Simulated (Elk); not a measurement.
Core levels of Ce

```
Ce
1.0
     0.00000    2.58060    2.58060
     2.58060    0.00000    2.58060
     2.58060    2.58060    0.00000
Ce
1
Direct
  0.00000 0.00000 0.00000
```

The cell comes from COD entry 9010987, which wasn't checked; take it as a given geometry.

Where the f shell is localised, expect the real compound to differ from this run without U.

Runs of this kind can end on a higher state of the open shell or of the magnetic order, so this needn't be the ground state of the method.

These are results of DFT, PBE, all-electron APW+lo, Dirac cores, scalar-relativistic bands in Elk 11.2.3 with local patches, not measurements.

Numerical set-up: a Γ-centred 10×10×10 k mesh, Fermi–Dirac smearing of 0.0816 eV, R·Kmax = 8 on the mean sphere radius, lmax = 10, spin-polarised from start moments Ce up, ending with a cell moment of 0.70 μB; no run of a second program bears this one out, and levels, gaps and moments can depend on Elk's basis and start.

Levels are Kohn–Sham eigenvalues in eV below the Fermi level. Cores are solved by the Dirac equation on point nuclei, without Breit or QED terms; the bands are scalar-relativistic. These are initial-state values: measured binding energies are usually larger (except deep s levels of the heaviest atoms), while splittings and shifts carry over better.

(1) List the core levels of Ce.

(2) What are the spin–orbit splittings of the core shells of Ce?

## Answers

(1) 1s 40230.5, 2s 6433.9, 2p1/2 6073.9, 2p3/2 5627.3, 3s 1380.95, 3p1/2 1228.57, 3p3/2 1140.80, 3d3/2 874.54, 3d5/2 855.70, 4s 274.77, 4p1/2 218.17, 4p3/2 199.31, 4d3/2 106.42, 4d5/2 103.11.

(2) 2p 446.6 eV, 3p 87.8 eV, 3d 18.8 eV, 4p 18.9 eV, 4d 3.3 eV.

The Elk run behind this took 3.7 min (wall time) on one thread (processor not recorded). The command was `OMP_NUM_THREADS=1 elk`.
